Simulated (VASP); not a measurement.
# Cu3Au (Auricupride) (Pm-3m) in VASP: a series of runs, part 2 of 2

VASP 6.6.1. Earlier steps stand in the parts before.

**3. Band structure, RPBE**

Contents of POSCAR:

```
Cu3Au
1.0
    3.7400000000      0.0000000000      0.0000000000
    0.0000000000      3.7400000000      0.0000000000
    0.0000000000      0.0000000000      3.7400000000
Au Cu
1 3
Direct
    0.0000000000      0.0000000000      0.0000000000
    0.5000000000      0.5000000000      0.0000000000
    0.5000000000      0.0000000000      0.5000000000
    0.0000000000      0.5000000000      0.5000000000
```

Contents of INCAR.step1:

```
SYSTEM = Cu3Au
ALGO = Normal ; EDIFF = 1E-6
ENCUT = 520 ; GGA = RP
ISIF = 2 ; ISMEAR = -1
LASPH = .True. ; LCHARG = .True.
LMAXMIX = 4 ; LREAL = .False.
LWAVE = .False. ; NBANDS = 30
NELM = 100 ; PREC = Accurate
SIGMA = 0.05
```

Contents of KPOINTS.step1:

```
k-points
0
Gamma
  7 7 7
  0 0 0
```

Contents of INCAR.step2:

```
SYSTEM = Cu3Au
ALGO = Normal ; EDIFF = 1E-6
ENCUT = 520 ; GGA = RP
ICHARG = 11 ; ISIF = 2
ISMEAR = 0 ; LASPH = .True.
LCHARG = .False. ; LMAXMIX = 4
LREAL = .False. ; LWAVE = .False.
NBANDS = 30 ; NELM = 100
PREC = Accurate ; SIGMA = 0.05
```

Contents of KPOINTS.step2:

```
path GXMGRX,MR
15
line-mode
reciprocal
 0.0000000000  0.0000000000  0.0000000000  G
 0.0000000000  0.5000000000  0.0000000000  X

 0.0000000000  0.5000000000  0.0000000000  X
 0.5000000000  0.5000000000  0.0000000000  M

 0.5000000000  0.5000000000  0.0000000000  M
 0.0000000000  0.0000000000  0.0000000000  G

 0.0000000000  0.0000000000  0.0000000000  G
 0.5000000000  0.5000000000  0.5000000000  R

 0.5000000000  0.5000000000  0.5000000000  R
 0.0000000000  0.5000000000  0.0000000000  X

 0.5000000000  0.5000000000  0.0000000000  M
 0.5000000000  0.5000000000  0.5000000000  R
```

Potentials or basis: VASP PAW PBE potentials, release 64 (Au, Cu).

Command:

```console
> cat potpaw_PBE.64/Au/POTCAR potpaw_PBE.64/Cu/POTCAR > POTCAR
> cp INCAR.step1 INCAR
> cp KPOINTS.step1 KPOINTS
> mpirun -np 1 vasp_std > vasp.out
> cp INCAR.step2 INCAR
> cp KPOINTS.step2 KPOINTS
> mpirun -np 1 vasp_std > vasp.out
```

OUTCAR:

```text
SYSTEM = Cu3Au
   EDIFF = 1E-6
   ENCUT = 520
   GGA = RP
   ICHARG = 11
   ISIF = 2
   ISMEAR = 0
   LASPH = .True.
   LREAL = .False.
   NELM = 100
   PREC = Accurate

 ion  position               nearest neighbor table
   1  0.000  0.000  0.000-   2 2.64   3 2.64   4 2.64   3 2.64   4 2.64   2 2.64   4 2.64   4 2.64
                             2 2.64   3 2.64   3 2.64   2 2.64
   2  0.500  0.500  0.000-   1 2.64   3 2.64   4 2.64   3 2.64   4 2.64   1 2.64   3 2.64   3 2.64
                             1 2.64   4 2.64   4 2.64   1 2.64
   3  0.500  0.000  0.500-   1 2.64   2 2.64   4 2.64   1 2.64   2 2.64   2 2.64   4 2.64   2 2.64
                             1 2.64   4 2.64   1 2.64   4 2.64
   4  0.000  0.500  0.500-   1 2.64   2 2.64   3 2.64   1 2.64   2 2.64   1 2.64   3 2.64   1 2.64
                             2 2.64   3 2.64   2 2.64   3 2.64

  LATTYP: Found a simple cubic cell.
 ALAT       =     3.7400000000

  Lattice vectors:

 A1 = (   3.7400000000,   0.0000000000,   0.0000000000)
 A2 = (   0.0000000000,   3.7400000000,   0.0000000000)
 A3 = (   0.0000000000,   0.0000000000,   3.7400000000)

Analysis of symmetry for initial positions (statically):
[... 168 lines left out ...]
 E-fermi :   8.0874     XC(G=0): -12.6184

 val. band max:        8.0849450893   @ k =   0.5000   0.5000   0.0000
 cond. band min:       8.0926301608   @ k =   0.3929   0.3929   0.0000
 fundamental gap:      0.0076850715
 Fermi energy:         8.0874026791

 k-point     1 :       0.0000    0.0000    0.0000
  band No.  band energies     occupation
      1      -1.1804      2.00000
      2       2.0491      2.00000
      3       2.0491      2.00000
      4       2.8831      2.00000
      5       2.8831      2.00000
      6       2.8831      2.00000
[... 781 lines left out ...]
     29      20.7326      0.00000
     30      20.9708      0.00000

 [... further k-points ...]

------------------------ aborting loop because EDIFF is reached ----------------------------------------

  FORCE on cell =-STRESS in cart. coord.  units (eV):
  Direction    XX          YY          ZZ          XY          YZ          ZX
  --------------------------------------------------------------------------------------
  -------------------------------------------------------------------------------------
  Total       10.6217337     10.6217337     10.6217337      0.0000000      0.0000000     -0.0000000
  in kB      325.3053336    325.3053336    325.3053336      0.0000000      0.0000000     -0.0000000
  external PRESSURE =     325.3053336 kB  Pullay stress =       0.0000000 kB

 VOLUME and BASIS-vectors are now :
 -----------------------------------------------------------------------------
  energy-cutoff  :      520.00
  volume of cell :       52.31
      direct lattice vectors                 reciprocal lattice vectors
     3.740000000  0.000000000  0.000000000     0.267379679  0.000000000  0.000000000
     0.000000000  3.740000000  0.000000000     0.000000000  0.267379679  0.000000000
     0.000000000  0.000000000  3.740000000     0.000000000  0.000000000  0.267379679

 POSITION                                       TOTAL-FORCE (eV/Angst)
 -----------------------------------------------------------------------------------
      0.00000      0.00000      0.00000         0.000000      0.000000      0.000000
      1.87000      1.87000      0.00000         0.000000      0.000000      0.000000
      1.87000      0.00000      1.87000         0.000000      0.000000      0.000000
      0.00000      1.87000      1.87000         0.000000      0.000000      0.000000
 -----------------------------------------------------------------------------------
    total drift:                                0.000000      0.000000      0.000000

  FREE ENERGIE OF THE ION-ELECTRON SYSTEM (eV)
  ---------------------------------------------------
  free  energy   TOTEN  =       -10.6377055236 eV

  energy  without entropy=      -10.6332098006  energy(sigma->0) =      -10.63545766
```

What came out:

```yaml
Band_gap_along_the_path: none (metal or under the smearing width)
```

Levels at the corners of the path, in eV from the Fermi level:
```csv
point,band 20,band 21,band 22,band 23,band 24,band 25
Γ,-1.34,-1.34,1.33,1.33,1.33,6.08
X,-1.88,-1.48,-1.34,5.88,5.88,6.67
X,-1.88,-1.48,-1.34,5.88,5.88,6.67
M,-2.10,-0.46,-0.46,-0.36,0.40,8.66
M,-2.10,-0.46,-0.46,-0.36,0.40,8.66
Γ,-1.34,-1.34,1.33,1.33,1.33,6.08
Γ,-1.34,-1.34,1.33,1.33,1.33,6.08
R,-1.56,-1.04,-1.00,-1.00,-1.00,2.55
R,-1.56,-1.04,-1.00,-1.00,-1.00,2.55
X,-1.88,-1.48,-1.34,5.88,5.88,6.67
M,-2.10,-0.46,-0.46,-0.36,0.40,8.66
R,-1.56,-1.04,-1.00,-1.00,-1.00,2.55
```

Caveat: the log is that of the step along the path at fixed density, whose energy, stress, charges and moments have no meaning; the PAW data sets were made with another functional, which shifts forces and pressure a little; spin-orbit coupling is left out, which moves the levels of the heavy elements.

**4. Band structure, revPBE**

POSCAR is that of step 3.

Contents of INCAR.step1:

```
SYSTEM = Cu3Au
PREC = Accurate ; ENCUT = 520
EDIFF = 1E-6 ; ISMEAR = -1
SIGMA = 0.05 ; LREAL = .FALSE.
LASPH = .TRUE. ; NELM = 100
ALGO = Fast ; ISIF = 2
LWAVE = .FALSE. ; LCHARG = .TRUE.
LMAXMIX = 4 ; GGA = RE
NBANDS = 30
```

Contents of KPOINTS.step1:

```
regular mesh
0
G
  7 7 7
  0 0 0
```

Contents of INCAR.step2:

```
SYSTEM = Cu3Au
PREC = Accurate ; ENCUT = 520
EDIFF = 1E-6 ; ISMEAR = 0
SIGMA = 0.05 ; LREAL = .FALSE.
LASPH = .TRUE. ; NELM = 100
ALGO = Fast ; ISIF = 2
LWAVE = .FALSE. ; LCHARG = .FALSE.
LMAXMIX = 4 ; GGA = RE
NBANDS = 30 ; ICHARG = 11
```

KPOINTS.step2 is that of step 3.

Command:

```console
> cat potpaw_PBE.64/Au/POTCAR potpaw_PBE.64/Cu/POTCAR > POTCAR
> cp INCAR.step1 INCAR
> cp KPOINTS.step1 KPOINTS
> mpirun -np 1 vasp_std > vasp.out
> cp INCAR.step2 INCAR
> cp KPOINTS.step2 KPOINTS
> mpirun -np 1 vasp_std > vasp.out
```

Results (log left out):

```yaml
Band_gap_along_the_path: none (metal or under the smearing width)
```

Levels at the corners of the path, in eV from the Fermi level:
| point | band 20 | band 21 | band 22 | band 23 | band 24 | band 25 |
| --- | --- | --- | --- | --- | --- | --- |
| Γ | -1.34 | -1.34 | 1.33 | 1.33 | 1.33 | 6.08 |
| X | -1.88 | -1.48 | -1.34 | 5.88 | 5.88 | 6.67 |
| X | -1.88 | -1.48 | -1.34 | 5.88 | 5.88 | 6.67 |
| M | -2.10 | -0.46 | -0.46 | -0.36 | 0.40 | 8.66 |
| M | -2.10 | -0.46 | -0.46 | -0.36 | 0.40 | 8.66 |
| Γ | -1.34 | -1.34 | 1.33 | 1.33 | 1.33 | 6.08 |
| Γ | -1.34 | -1.34 | 1.33 | 1.33 | 1.33 | 6.08 |
| R | -1.56 | -1.04 | -1.00 | -1.00 | -1.00 | 2.55 |
| R | -1.56 | -1.04 | -1.00 | -1.00 | -1.00 | 2.55 |
| X | -1.88 | -1.48 | -1.34 | 5.88 | 5.88 | 6.67 |
| M | -2.10 | -0.46 | -0.46 | -0.36 | 0.40 | 8.66 |
| R | -1.56 | -1.04 | -1.00 | -1.00 | -1.00 | 2.55 |

Caveat: the log is that of the step along the path at fixed density, whose energy, stress, charges and moments have no meaning; the PAW data sets were made with another functional, which shifts forces and pressure a little; spin-orbit coupling is left out, which moves the levels of the heavy elements.
